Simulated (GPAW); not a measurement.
# HfN (Fm-3m) in GPAW: a series of runs

Aim: see how the results for HfN move with the level of theory and the settings. Levels: LDA, LDA+U, PBE. Tasks: single point.

Program: GPAW 26.7.0. These are calculated values, not measurements. Logs are shortened: lines on timing, memory, paths and dates and some standing lists are left out, and cuts for length are marked. The log counts tension as positive stress, the text compression.

**1. The structure**

The structure is cubic, space group Fm-3m (No. 225). Conventional cell: a = 4.512 Å, b = 4.512 Å, c = 4.512 Å, α = 90.00°, β = 90.00°, γ = 90.00°. Hf (site symmetry m-3m) is surrounded by 6 N at 2.26 Å. Around N (site symmetry m-3m) lie 6 Hf at 2.26 Å.

**2. Single point, LDA**

run.py reads:

```python
from ase import Atoms
from ase.dft.bandgap import bandgap
from ase.io import write
from ase.units import GPa
from gpaw import GPAW, PW

atoms = Atoms(['Hf', 'N'],
              cell=[[0.0, 2.256, 2.256],
                    [2.256, 0.0, 2.256],
                    [2.256, 2.256, 0.0]],
              scaled_positions=[[0.0, 0.0, 0.0],
                                [0.5, 0.5, 0.5]],
              pbc=True)

calc = GPAW(mode=PW(650),
            xc='LDA',
            kpts={'size': (8, 8, 8), 'gamma': True},
            occupations={'name': 'fermi-dirac', 'width': 0.05},
            nbands=19,
            maxiter=120,
            txt='gpaw.txt')
atoms.calc = calc
energy = atoms.get_potential_energy()
forces = atoms.get_forces()
stress = atoms.get_stress()
calc.write('gs.gpw')
write('result.traj', atoms)
print(f'Energy: {energy:.6f} eV')
print('Forces (eV/A):')
print(forces.round(4))
print('Stress (GPa):', (stress / GPa).round(3))
print('Fermi level:', round(calc.get_fermi_level(), 4), 'eV')
print(f'Gap: {bandgap(calc)[0]:.4f} eV, direct: {bandgap(calc, direct=True)[0]:.4f} eV')
```

Potentials or basis: the program's PAW data sets (release 1.2.1) made for this functional, pw.

Command:

```console
$ OMP_NUM_THREADS=1 python run.py
```

gpaw.txt:

```text
__  _  _
 | _ |_)|_||  |
 |__||  | ||/\| - 26.7.0

Input parameters:
  mode=PW(ecut=650.0),
  kpts=MonkhorstPack(size=(8, 8, 8), gamma=True),
  maxiter=120,
  nbands=19,
  occupations=Occupations(name='fermi-dirac', width=0.05),
  xc=XC(name='LDA')

Diagonalizing LCAO Hamiltonian
Converting LCAO to pw mode

              N

       Hf

Atoms  # Å, Bohr magnetons
|   | symbol |        x |        y |        z |    initial magnetic moments |
|---|--------|----------|----------|----------|-----------------------------|
| 0 |     Hf | 0.000000 | 0.000000 | 0.000000 | ( 0.0000,  0.0000,  0.0000) |
| 1 |      N | 2.256000 | 2.256000 | 2.256000 | ( 0.0000,  0.0000,  0.0000) |

Unit cell  # Å
| periodic |        x |        y |        z |  lengths |    angles |
|----------|----------|----------|----------|----------|-----------|
|      yes | 0.000000 | 2.256000 | 2.256000 | 3.190466 | 60.000000 |
|      yes | 2.256000 | 0.000000 | 2.256000 | 3.190466 | 60.000000 |
|      yes | 2.256000 | 2.256000 | 0.000000 | 3.190466 | 60.000000 |

Number of symmetries: 48
Symmetry operations  # r_c * U_cc + t_c -> r_c
|    | kind |            matrix            |
|----|------|------------------------------|
|  0 |  σ   |  1, 0, 0,  1, 0,-1,  1,-1, 0 |
|  1 |  C2  |  1, 0, 0,  1,-1, 0,  1, 0,-1 |
|  2 |  E   |  1, 0, 0,  0, 1, 0,  0, 0, 1 |
|  3 |  σ   |  1, 0, 0,  0, 0, 1,  0, 1, 0 |
|  4 |  C4  |  1, 0,-1,  1, 0, 0,  1,-1, 0 |
|  5 |  S6  |  1, 0,-1,  1,-1, 0,  1, 0, 0 |
|  6 |  σ   |  1, 0,-1,  0, 1,-1,  0, 0,-1 |
|  7 |  C3  |  1, 0,-1,  0, 0,-1,  0, 1,-1 |
|  8 |  S6  |  1,-1, 0,  1, 0, 0,  1, 0,-1 |
|  9 |  C4  |  1,-1, 0,  1, 0,-1,  1, 0, 0 |
| 10 |  C3  |  1,-1, 0,  0,-1, 1,  0,-1, 0 |
| 11 |  σ   |  1,-1, 0,  0,-1, 0,  0,-1, 1 |
| 12 |  σ   |  0, 1, 0,  1, 0, 0,  0, 0, 1 |
| 13 |  C4  |  0, 1, 0,  0, 1,-1, -1, 1, 0 |
| 14 |  C3  |  0, 1, 0,  0, 0, 1,  1, 0, 0 |
| 15 |  S6  |  0, 1, 0, -1, 1, 0,  0, 1,-1 |
| 16 |  C2  |  0, 1,-1,  1, 0,-1,  0, 0,-1 |
| 17 |  σ   |  0, 1,-1,  0, 1, 0, -1, 1, 0 |
| 18 |  S4  |  0, 1,-1,  0, 0,-1,  1, 0,-1 |
| 19 |  C4  |  0, 1,-1, -1, 1, 0,  0, 1, 0 |
| 20 |  C3  |  0, 0, 1,  1, 0, 0,  0, 1, 0 |
| 21 |  σ   |  0, 0, 1,  0, 1, 0,  1, 0, 0 |
| 22 |  S6  |  0, 0, 1,  0,-1, 1, -1, 0, 1 |
| 23 |  C4  |  0, 0, 1, -1, 0, 1,  0,-1, 1 |
| 24 |  S4  |  0, 0,-1,  1, 0,-1,  0, 1,-1 |
| 25 |  C3  |  0, 0,-1,  0, 1,-1,  1, 0,-1 |
| 26 |  C2  |  0, 0,-1,  0,-1, 0, -1, 0, 0 |
| 27 |  S6  |  0, 0,-1, -1, 0, 0,  0,-1, 0 |
| 28 |  S4  |  0,-1, 1,  1,-1, 0,  0,-1, 0 |
| 29 |  C4  |  0,-1, 1,  0, 0, 1, -1, 0, 1 |
| 30 |  C2  |  0,-1, 1,  0,-1, 0,  1,-1, 0 |
| 31 |  σ   |  0,-1, 1, -1, 0, 1,  0, 0, 1 |
| 32 |  C3  |  0,-1, 0,  1,-1, 0,  0,-1, 1 |
| 33 |  S6  |  0,-1, 0,  0, 0,-1, -1, 0, 0 |
| 34 |  S4  |  0,-1, 0,  0,-1, 1,  1,-1, 0 |
| 35 |  C2  |  0,-1, 0, -1, 0, 0,  0, 0,-1 |
| 36 |  C2  | -1, 1, 0,  0, 1, 0,  0, 1,-1 |
| 37 |  S6  | -1, 1, 0,  0, 1,-1,  0, 1, 0 |
| 38 |  S4  | -1, 1, 0, -1, 0, 1, -1, 0, 0 |
| 39 |  C3  | -1, 1, 0, -1, 0, 0, -1, 0, 1 |
| 40 |  S6  | -1, 0, 1,  0, 0, 1,  0,-1, 1 |
| 41 |  C2  | -1, 0, 1,  0,-1, 1,  0, 0, 1 |
| 42 |  C3  | -1, 0, 1, -1, 1, 0, -1, 0, 0 |
| 43 |  S4  | -1, 0, 1, -1, 0, 0, -1, 1, 0 |
| 44 |  C2  | -1, 0, 0,  0, 0,-1,  0,-1, 0 |
| 45 |  i   | -1, 0, 0,  0,-1, 0,  0, 0,-1 |
| 46 |  σ   | -1, 0, 0, -1, 1, 0, -1, 0, 1 |
| 47 |  C2  | -1, 0, 0, -1, 0, 1, -1, 1, 0 |

BZ-sampling:
  Number of BZ points: 512
  Number of IBZ points: 29

  Monkhorst-Pack size: [8, 8, 8]
  Monkhorst-Pack shift: [0.0625, 0.0625, 0.0625]

K-points  # in reciprocal-cell coordinates
|     |                                coordinates |     weight |
|-----|--------------------------------------------|------------|
|   0 | (  0.00000000,   0.00000000,   0.00000000) | 0.00195312 |
|   1 | (  0.12500000,   0.12500000,   0.00000000) | 0.01171875 |
|   2 | (  0.12500000,   0.12500000,   0.12500000) | 0.01562500 |
|   3 | (  0.25000000,   0.12500000,   0.12500000) | 0.02343750 |
|   4 | (  0.25000000,   0.25000000,   0.00000000) | 0.01171875 |
|   5 | (  0.25000000,   0.25000000,   0.12500000) | 0.04687500 |
|   6 | (  0.25000000,   0.25000000,   0.25000000) | 0.01562500 |
|   7 | (  0.37500000,   0.25000000,  -0.37500000) | 0.04687500 |
|   8 | (  0.37500000,   0.25000000,   0.12500000) | 0.04687500 |
|   9 | (  0.37500000,   0.25000000,   0.25000000) | 0.04687500 |
| ... |                                            |            |
|  28 | (  0.50000000,   0.50000000,   0.50000000) | 0.00781250 |

Plane wave coefficients: 887
Cutoff: 650.0 eV

Spin-components: 1 (collinear spins)
Bands:           19
Projectors:      11
Spin-degeneracy: 2
Datatype:        complex128

Parallelization:
  kpt:    1
  domain: 1
  band:   1

Density:
  Valence electrons: 17.0
  Components: 1
  Grid points: [20 20 20]
  Charge: 0.0  # |e|

Potential:
  Grid points: [20 20 20]

species:
  Hf:
    name:    Hafnium
    Z:       72.0
    valence: 12
    core:    60
    charge:  0.0  # [|e|]
    compensation charges:
      type: gauss
      rc: 0.41  # [Å]
      lmax: 2
    cutoffs:
      filter: 2.36  # [Å]
      core: 4.02  # [Å]
    projectors
    | kind |    occ | energy [eV] | rcut [Å] |
    |------|--------|-------------|----------|
    |   5s |  2.000 |     -66.988 |    1.397 |
    |   6s |  2.000 |      -5.250 |    1.397 |
    |   5p |  6.000 |     -35.740 |    1.307 |
    |   6p |  0.000 |      -1.470 |    1.307 |
    |   5d |  2.000 |      -2.880 |    1.334 |
    |    d |        |      24.331 |    1.334 |

    Using partial waves for Hf as LCAO basis

  N:
    name:    Nitrogen
    Z:       7.0
    valence: 5
    core:    2
    charge:  0.0  # [|e|]
    compensation charges:
      type: gauss
      rc: 0.18  # [Å]
      lmax: 2
    cutoffs:
      filter: 1.11  # [Å]
      core: 0.96  # [Å]
    projectors
    | kind |    occ | energy [eV] | rcut [Å] |
    |------|--------|-------------|----------|
    |   2s |  2.000 |     -18.420 |    0.603 |
    |   2p |  3.000 |      -7.237 |    0.529 |
    |    s |        |       8.791 |    0.603 |
    |    p |        |      19.974 |    0.529 |
    |    d |        |       0.000 |    0.577 |

    Using partial waves for N as LCAO basis

Reference energy: -411112.202932  # eV

eigensolver:
  PPCG
  Converge bands: occupied
  niter=2

density mixing:
  MSR1-Mixer
  Pratt-step length: 0.05
  Maximum mixing coefficient: 0.75
  Old densities: 10
  SVD Regularization: 0.005
  Good broyden scale: 1.0
  Trust region scale: 1.0
  Backstep threshold: 4.0
  History deletion threshold: 6.0
  Fourier metric: weight=20.0, sigma=0.015

occupation numbers:
  Fermi-Dirac:
    width: 0.0500  # eV

poisson solver:
  ecut: 5200.0  # eV

xc functional:
  name: None

convergence criteria:
- Maximum [total energy] change in last 3 cyles: 0.0005 eV / valence electron
- Maximum integral of absolute [dens]ity change: 0.0001 electrons / valence electron
- Maximum integral of absolute [eigenst]ate change: 4e-08 eV^2 / valence electron
maximum number of iterations: 120

SCF iterations
|iter     | |      energy | eigst |  dens |
|---------|-|-------------|-------|-------|
|iter:   1| |  -23.158967 | -0.00 |       |
|iter:   2| |  -22.620282 | -2.43 | -0.91 |
|iter:   3| |  -21.375660 | -1.53 | -0.97 |
|iter:   4| |  -21.375539 | -3.18 | -1.63 |
|iter:   5| |  -21.379343c| -3.42 | -1.85 |
|iter:   6| |  -21.379269c| -5.21 | -2.92 |
|iter:   7| |  -21.379277c| -6.69 | -3.54 |
|iter:   8| |  -21.379278c| -7.83c| -4.08c|

Converged in 8 steps
Energy contributions relative to reference atoms: (reference = -411112.202932)

Energy contributions:
  Kinetic:          18.428628
  Coulomb:         -18.586285
  Zero:             -0.369498
  External:          0.000000
  Xc:              -20.848414
  Entropy:          -0.007420
  Spinorbit:         0.000000
  ----------------------------
  Free energy:     -21.382988
  Extrapolated:    -21.379278

dipole moment: (-16.376258, -16.376258, -16.376258)  # |e|*Ang

Fermi level: 13.552
Eigenvalues  # (at kpt = [0.000, 0.000, 0.000])
| band index |      eig [eV] | occ [0-2] |
|------------|---------------|-----------|
|          0 |       -48.948 |     2.000 |
|        ... |               |           |
|          3 |       -17.547 |     2.000 |
|          4 |        -3.708 |     2.000 |
|          5 |        10.623 |     2.000 |
|          6 |        10.623 |     2.000 |
|          7 |        10.623 |     2.000 |
|          8 |        13.158 |     1.999 |
[... 8 lines left out ...]
|         17 |        38.270 |     0.000 |
|         18 |        39.870 |     0.000 |

No gap
No difference between direct/indirect transitions

Forces  # eV/Ang
|        x |        y |        z |
|----------|----------|----------|
|  0.00000 | -0.00000 | -0.00000 |  # Hf   0
| -0.00000 |  0.00000 |  0.00000 |  # N    1

Stress tensor  # eV/Ang^3
|        x |        y |        z |
|----------|----------|----------|
| 0.074455 | 0.000000 | 0.000000 |
| 0.000000 | 0.074455 | 0.000000 |
| 0.000000 | 0.000000 | 0.074455 |

# Writing to gs.gpw (mode='')
```

It took 5.8 s on 1 thread of Intel Xeon 6975P-C (Granite Rapids), shared host; peak memory 0.15 GiB.

Results:

```
Free energy            : -21.3830 eV
Pressure               : -11.9 GPa
Band gap on the k mesh : none (metal or under the smearing width)
```

Caveat: the cutoff is short for stress and forces, so pressures can be off by a GPa or more.

**3. Single point, LDA+U**

run.py: that of step 2 with these lines changed.

```diff
@@ -1,4 +1,5 @@
+import spglib
 from ase import Atoms
 from ase.dft.bandgap import bandgap
-from ase.io import write
+from ase.io import read, write
 from ase.units import GPa
@@ -6,9 +7,6 @@
 
-atoms = Atoms(['Hf', 'N'],
-              cell=[[0.0, 2.256, 2.256],
-                    [2.256, 0.0, 2.256],
-                    [2.256, 2.256, 0.0]],
-              scaled_positions=[[0.0, 0.0, 0.0],
-                                [0.5, 0.5, 0.5]],
-              pbc=True)
+atoms = read('HfN.cif')
+cell, positions, numbers = spglib.find_primitive(
+    (atoms.cell[:], atoms.get_scaled_positions(), atoms.numbers), symprec=1e-4)
+atoms = Atoms(numbers, cell=cell, scaled_positions=positions, pbc=True)
 
@@ -18,2 +16,3 @@
             occupations={'name': 'fermi-dirac', 'width': 0.05},
+            setups={'Hf': ':d,3.0'},
             nbands=19,
```

HfN.cif reads:

```cif
data_HfN
_cell_length_a 4.51200000
_cell_length_b 4.51200000
_cell_length_c 4.51200000
_cell_angle_alpha 90.00000000
_cell_angle_beta 90.00000000
_cell_angle_gamma 90.00000000
_space_group_name_H-M_alt 'Fm-3m'
_space_group_name_Hall '-F 4 2 3'
_space_group_IT_number 225
loop_
_space_group_symop_operation_xyz
'x,y,z'
'-x,-y,-z'
'-y,x,z'
'y,-x,-z'
'-x,-y,z'
'x,y,-z'
'y,-x,z'
'-y,x,-z'
'x,-y,-z'
'-x,y,z'
'-y,-x,-z'
'y,x,z'
'-x,y,-z'
'x,-y,z'
'y,x,-z'
'-y,-x,z'
'z,x,y'
'-z,-x,-y'
'z,-y,x'
'-z,y,-x'
'z,-x,-y'
'-z,x,y'
'z,y,-x'
'-z,-y,x'
'-z,x,-y'
'z,-x,y'
'-z,-y,-x'
'z,y,x'
'-z,-x,y'
'z,x,-y'
'-z,y,x'
'z,-y,-x'
'y,z,x'
'-y,-z,-x'
'x,z,-y'
'-x,-z,y'
'-y,z,-x'
'y,-z,x'
'-x,z,y'
'x,-z,-y'
'-y,-z,x'
'y,z,-x'
'-x,-z,-y'
'x,z,y'
'y,-z,-x'
'-y,z,x'
'x,-z,y'
'-x,z,-y'
'x,y+1/2,z+1/2'
'-x,-y+1/2,-z+1/2'
'-y,x+1/2,z+1/2'
'y,-x+1/2,-z+1/2'
[... 63 lines left out ...]
'-z+1/2,y,-x+1/2'
'z+1/2,-x,-y+1/2'
'-z+1/2,x,y+1/2'
'z+1/2,y,-x+1/2'
'-z+1/2,-y,x+1/2'
'-z+1/2,x,-y+1/2'
'z+1/2,-x,y+1/2'
'-z+1/2,-y,-x+1/2'
'z+1/2,y,x+1/2'
'-z+1/2,-x,y+1/2'
'z+1/2,x,-y+1/2'
'-z+1/2,y,x+1/2'
'z+1/2,-y,-x+1/2'
'y+1/2,z,x+1/2'
'-y+1/2,-z,-x+1/2'
'x+1/2,z,-y+1/2'
'-x+1/2,-z,y+1/2'
'-y+1/2,z,-x+1/2'
'y+1/2,-z,x+1/2'
'-x+1/2,z,y+1/2'
'x+1/2,-z,-y+1/2'
'-y+1/2,-z,x+1/2'
'y+1/2,z,-x+1/2'
'-x+1/2,-z,-y+1/2'
'x+1/2,z,y+1/2'
'y+1/2,-z,-x+1/2'
'-y+1/2,z,x+1/2'
'x+1/2,-z,y+1/2'
'-x+1/2,z,-y+1/2'
'x+1/2,y+1/2,z'
'-x+1/2,-y+1/2,-z'
'-y+1/2,x+1/2,z'
'y+1/2,-x+1/2,-z'
'-x+1/2,-y+1/2,z'
'x+1/2,y+1/2,-z'
'y+1/2,-x+1/2,z'
'-y+1/2,x+1/2,-z'
'x+1/2,-y+1/2,-z'
'-x+1/2,y+1/2,z'
'-y+1/2,-x+1/2,-z'
'y+1/2,x+1/2,z'
'-x+1/2,y+1/2,-z'
'x+1/2,-y+1/2,z'
'y+1/2,x+1/2,-z'
'-y+1/2,-x+1/2,z'
'z+1/2,x+1/2,y'
'-z+1/2,-x+1/2,-y'
'z+1/2,-y+1/2,x'
'-z+1/2,y+1/2,-x'
'z+1/2,-x+1/2,-y'
'-z+1/2,x+1/2,y'
'z+1/2,y+1/2,-x'
'-z+1/2,-y+1/2,x'
'-z+1/2,x+1/2,-y'
'z+1/2,-x+1/2,y'
'-z+1/2,-y+1/2,-x'
'z+1/2,y+1/2,x'
'-z+1/2,-x+1/2,y'
'z+1/2,x+1/2,-y'
'-z+1/2,y+1/2,x'
'z+1/2,-y+1/2,-x'
'y+1/2,z+1/2,x'
'-y+1/2,-z+1/2,-x'
'x+1/2,z+1/2,-y'
'-x+1/2,-z+1/2,y'
'-y+1/2,z+1/2,-x'
'y+1/2,-z+1/2,x'
'-x+1/2,z+1/2,y'
'x+1/2,-z+1/2,-y'
'-y+1/2,-z+1/2,x'
'y+1/2,z+1/2,-x'
'-x+1/2,-z+1/2,-y'
'x+1/2,z+1/2,y'
'y+1/2,-z+1/2,-x'
'-y+1/2,z+1/2,x'
'x+1/2,-z+1/2,y'
'-x+1/2,z+1/2,-y'
loop_
_atom_site_label
_atom_site_type_symbol
_atom_site_symmetry_multiplicity
_atom_site_Wyckoff_symbol
_atom_site_fract_x
_atom_site_fract_y
_atom_site_fract_z
_atom_site_occupancy
Hf1 Hf 4 a 0.0000000000 0.0000000000 0.0000000000 1
N1 N 4 b 0.5000000000 0.0000000000 0.0000000000 1
```

Potentials or basis: the program's PAW data sets (release 1.2.1) made for this functional, pw.

Command:

```console
$ OMP_NUM_THREADS=1 python run.py
```

gpaw.txt:

```text
__  _  _
 | _ |_)|_||  |
 |__||  | ||/\| - 26.7.0

Input parameters:
  mode=PW(ecut=650.0),
  kpts=MonkhorstPack(size=(8, 8, 8), gamma=True),
  maxiter=120,
  nbands=19,
  occupations=Occupations(name='fermi-dirac', width=0.05),
  setups={'Hf': ':d,3.0'},
  xc=XC(name='LDA')

Diagonalizing LCAO Hamiltonian
Converting LCAO to pw mode

              N

       Hf

Atoms  # Å, Bohr magnetons
|   | symbol |        x |        y |        z |    initial magnetic moments |
|---|--------|----------|----------|----------|-----------------------------|
| 0 |     Hf | 0.000000 | 0.000000 | 0.000000 | ( 0.0000,  0.0000,  0.0000) |
| 1 |      N | 2.256000 | 2.256000 | 2.256000 | ( 0.0000,  0.0000,  0.0000) |

Unit cell  # Å
| periodic |        x |        y |        z |  lengths |    angles |
|----------|----------|----------|----------|----------|-----------|
|      yes | 0.000000 | 2.256000 | 2.256000 | 3.190466 | 60.000000 |
|      yes | 2.256000 | 0.000000 | 2.256000 | 3.190466 | 60.000000 |
|      yes | 2.256000 | 2.256000 | 0.000000 | 3.190466 | 60.000000 |

Number of symmetries: 48
[... 200 lines left out ...]
Energy contributions relative to reference atoms: (reference = -411112.202932)

Energy contributions:
  Kinetic:          17.435351
  Coulomb:         -17.782718
  Zero:             -0.308628
  External:          0.000000
  Xc:              -17.983139
  Entropy:          -0.005863
  Spinorbit:         0.000000
  ----------------------------
  Free energy:     -18.644997
  Extrapolated:    -18.642065

dipole moment: (-16.409670, -16.409670, -16.409670)  # |e|*Ang

Fermi level: 14.205
Eigenvalues  # (at kpt = [0.000, 0.000, 0.000])
| band index |      eig [eV] | occ [0-2] |
|------------|---------------|-----------|
|          0 |       -49.273 |     2.000 |
|        ... |               |           |
|          3 |       -17.835 |     2.000 |
|          4 |        -3.505 |     2.000 |
|          5 |        10.896 |     2.000 |
|          6 |        10.896 |     2.000 |
|          7 |        10.896 |     2.000 |
|          8 |        13.981 |     1.978 |
[... 8 lines left out ...]
|         17 |        38.789 |     0.000 |
|         18 |        39.856 |     0.000 |

No gap
No difference between direct/indirect transitions

Forces  # eV/Ang
|       x |        y |        z |
|---------|----------|----------|
| 0.00000 | -0.00000 |  0.00000 |  # Hf   0
| 0.00000 |  0.00000 | -0.00000 |  # N    1

Stress tensor  # eV/Ang^3
|         x |         y |         z |
|-----------|-----------|-----------|
|  0.002695 | -0.000000 | -0.000000 |
| -0.000000 |  0.002695 | -0.000000 |
| -0.000000 | -0.000000 |  0.002695 |

# Writing to gs.gpw (mode='')
```

Run time: 17 s. Hardware: 1 thread of Arm Neoverse N1, shared host; peak memory 0.15 GiB.

What came out:

```yaml
Free_energy: -18.6450 eV
Pressure: -0.4 GPa
Band_gap_on_the_k_mesh: none (metal or under the smearing width)
```

Caveat: the cutoff is short for stress and forces, so pressures can be off by a GPa or more; U without spin polarisation on a metal has little footing.

[end of part 1 of 2]
